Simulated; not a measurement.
## Sensitivity of the gradients in KBS4Cl4O12 to the input

This input was run with an electronic-structure code:

```yaml
crystal:
  lattice:
    - [4.073415519, -10.0425401903, 0.0]
    - [4.073415519, 10.0425401903, 0.0]
    - [-3.4775975896, 0.0, 9.9211634401]
  atoms:
    - { symbol: K, position: [0.2304159712, 0.3954954739, 0.5953592877] }
    - { symbol: K, position: [0.3954954739, 0.2304159712, 0.0953592877] }
    - { symbol: B, position: [0.7632980015, 0.0020598933, -0.0021201144] }
    - { symbol: B, position: [0.0020598933, 0.7632980015, 0.4978798856] }
    - { symbol: S, position: [0.4925613673, 0.936415469, 0.0628450949] }
    - { symbol: S, position: [0.8290790086, 0.1183960901, 0.7764804985] }
    - { symbol: S, position: [0.6308443859, 0.6682157001, 0.9551066777] }
    - { symbol: S, position: [0.0868462647, 0.2734898176, 0.2023384615] }
    - { symbol: S, position: [0.936415469, 0.4925613673, 0.5628450949] }
    - { symbol: S, position: [0.1183960901, 0.8290790086, 0.2764804985] }
    - { symbol: S, position: [0.6682157001, 0.6308443859, 0.4551066777] }
    - { symbol: S, position: [0.2734898176, 0.0868462647, 0.7023384615] }
    - { symbol: Cl, position: [0.2237429625, 0.7058247701, 0.9477282654] }
    - { symbol: Cl, position: [0.5609813567, 0.9078998936, 0.6487720987] }
    - { symbol: Cl, position: [0.8155472518, 0.7169388729, 0.8705877513] }
    - { symbol: Cl, position: [0.2173964322, 0.5369834035, 0.2630656932] }
    - { symbol: Cl, position: [0.7058247701, 0.2237429625, 0.4477282654] }
    - { symbol: Cl, position: [0.9078998936, 0.5609813567, 0.1487720987] }
    - { symbol: Cl, position: [0.7169388729, 0.8155472518, 0.3705877513] }
    - { symbol: Cl, position: [0.5369834035, 0.2173964322, 0.7630656932] }
    - { symbol: O, position: [0.5891493318, 0.9435586769, 0.9602536652] }
    - { symbol: O, position: [0.5234386249, 0.0917394647, 0.0788194019] }
    - { symbol: O, position: [0.5294511278, 0.898964711, 0.1794739015] }
    - { symbol: O, position: [0.8268655583, 0.0235039946, 0.8776274222] }
    - { symbol: O, position: [0.9455980883, 0.1510650157, 0.6990352613] }
    - { symbol: O, position: [0.8582039438, 0.2658460622, 0.8408954054] }
    - { symbol: O, position: [0.7455634311, 0.8671574809, 0.044207299] }
    - { symbol: O, position: [0.5976073891, 0.5638108179, 0.0447821615] }
    - { symbol: O, position: [0.477120653, 0.5938580053, 0.847850041] }
    - { symbol: O, position: [0.8956400871, 0.1765163473, 0.1126893167] }
    - { symbol: O, position: [0.1817810828, 0.2689445585, 0.1208953278] }
    - { symbol: O, position: [0.0674542471, 0.2140289134, 0.3207070822] }
    - { symbol: O, position: [0.9435586769, 0.5891493318, 0.4602536652] }
    - { symbol: O, position: [0.0917394647, 0.5234386249, 0.5788194019] }
    - { symbol: O, position: [0.898964711, 0.5294511278, 0.6794739015] }
    - { symbol: O, position: [0.0235039946, 0.8268655583, 0.3776274222] }
    - { symbol: O, position: [0.1510650157, 0.9455980883, 0.1990352613] }
    - { symbol: O, position: [0.2658460622, 0.8582039438, 0.3408954054] }
    - { symbol: O, position: [0.8671574809, 0.7455634311, 0.544207299] }
    - { symbol: O, position: [0.5638108179, 0.5976073891, 0.5447821615] }
    - { symbol: O, position: [0.5938580053, 0.477120653, 0.347850041] }
    - { symbol: O, position: [0.1765163473, 0.8956400871, 0.6126893167] }
    - { symbol: O, position: [0.2689445585, 0.1817810828, 0.6208953278] }
    - { symbol: O, position: [0.2140289134, 0.0674542471, 0.8207070822] }
kpoints:
  mp_grid: { grid: [3, 3, 2] }
scf:
  occupations: { method: fermi_dirac, width: 0.02 }
  mixing: { algorithm: anderson, beta: 0.001, ndim: 1 }
  max_iter: 50
hamiltonian:
  xc: pbe
  pseudopotentials: { kind: paw }
output:
  forces: true
  stress: true
  populations: true
  efg:
    quadrupole_moments_barn: { K: 0.0603, B: 0.04059, S: -0.0694, Cl: -0.08112, O: -0.02558 }
    contact_densities: true
```

```sh
dft run input.yaml --threads 4 --pin off --max-ram 8192MiB --backend cpu --events-out ev --progress --plain --runs-dir out
```

It converged. Of its output the block on the nuclei alone is shown, without the SCF iterations, energies, forces and stress (one atom of each set, the first 14 sets):

```
--- PAW observables at the nuclei: V_zz in 10²¹ V/m², potentials from the cell's mean, atoms counted from 1 ---
  atom   1  K  V_zz =    -1.113644   η = 0.6295   by run symmetry: allowed   C_q = -1.6237 MHz
            electrostatic potential = -2062.568416 V   contact ρ = 34766.204176 e/Å³
  atom   3  B  V_zz =    -0.089677   η = 0.8018   by run symmetry: allowed   C_q = -0.0880 MHz
            electrostatic potential = -315.417933 V   contact ρ = 485.412523 e/Å³
  atom   5  S  V_zz =    -6.132587   η = 0.2902   by run symmetry: allowed   C_q = +10.2910 MHz
            electrostatic potential = -1621.090863 V   contact ρ = 19757.915904 e/Å³
  atom   6  S  V_zz =    -6.226794   η = 0.4778   by run symmetry: allowed   C_q = +10.4491 MHz
            electrostatic potential = -1621.069481 V   contact ρ = 19757.891051 e/Å³
  atom   7  S  V_zz =    -5.774727   η = 0.5284   by run symmetry: allowed   C_q = +9.6905 MHz
            electrostatic potential = -1620.984254 V   contact ρ = 19757.641993 e/Å³
  atom   8  S  V_zz =    -5.875300   η = 0.2332   by run symmetry: allowed   C_q = +9.8593 MHz
            electrostatic potential = -1620.941717 V   contact ρ = 19757.791197 e/Å³
  atom  13  Cl V_zz =   +37.853934   η = 0.0347   by run symmetry: allowed   C_q = -74.2495 MHz
            electrostatic potential = -1770.701056 V   contact ρ = 24099.647604 e/Å³
  atom  14  Cl V_zz =   +37.419786   η = 0.0527   by run symmetry: allowed   C_q = -73.3979 MHz
            electrostatic potential = -1770.765934 V   contact ρ = 24099.045488 e/Å³
  atom  15  Cl V_zz =   +38.317447   η = 0.0447   by run symmetry: allowed   C_q = -75.1586 MHz
            electrostatic potential = -1770.729665 V   contact ρ = 24099.547033 e/Å³
  atom  16  Cl V_zz =   +38.170440   η = 0.0388   by run symmetry: allowed   C_q = -74.8703 MHz
            electrostatic potential = -1770.587532 V   contact ρ = 24099.784143 e/Å³
  atom  21  O  V_zz =   +16.034895   η = 0.4801   by run symmetry: allowed   C_q = -9.9179 MHz
            electrostatic potential = -615.430474 V   contact ρ = 2156.637822 e/Å³
  atom  22  O  V_zz =   +12.543941   η = 0.1741   by run symmetry: allowed   C_q = -7.7587 MHz
            electrostatic potential = -616.457361 V   contact ρ = 2159.580304 e/Å³
  atom  23  O  V_zz =   +12.152474   η = 0.2299   by run symmetry: allowed   C_q = -7.5166 MHz
            electrostatic potential = -616.587394 V   contact ρ = 2160.513842 e/Å³
  atom  24  O  V_zz =   +15.783669   η = 0.3416   by run symmetry: allowed   C_q = -9.7625 MHz
            electrostatic potential = -615.314305 V   contact ρ = 2156.778966 e/Å³
```

Task: Can these gradients be trusted, and how do they compare with a run on standard settings?

Result: They agree with the standard run. Against the standard input the change is `scf.mixing`: not typed → {algorithm: anderson, beta: 0.001, ndim: 1}; `scf.max_iter`: not typed → 50. A site carries the number of its first atom; V_zz in 10²¹ V/m².

```
site  V_zz standard  η standard  V_zz here  η here
   K          -1.11        0.63      -1.11    0.63
  S5          -6.13        0.29      -6.13    0.29
  S6          -6.23        0.48      -6.23    0.48
  S7          -5.77        0.53      -5.77    0.53
Cl13           37.9        0.03       37.9    0.03
Cl14           37.4        0.05       37.4    0.05
Cl15           38.3        0.04       38.3    0.04
Cl16           38.2        0.04       38.2    0.04
 O21          16.03        0.48      16.03    0.48
 O22          12.54        0.17      12.54    0.17
 O26          12.10        0.17      12.10    0.17
 O28          12.52        0.10      12.52    0.10
```

All printed values agree. The table leaves out 10 of the 22 sites, with |V_zz| up to 16.10; their tensors move by 0.01 at most along any direction. Density mixing stalled, and the program went over to minimising the free energy directly, which can end on another state. The changed input holds mixing far too weak, which doesn't reach the result here.

Timing: of two timed runs behind this (inputs of 44 atoms), the shorter took 2.6 min of wall time and the longer 4.4 min, on 4 threads of Intel Xeon 6975P-C (Granite Rapids). The hosts were shared, and the program was a development build.
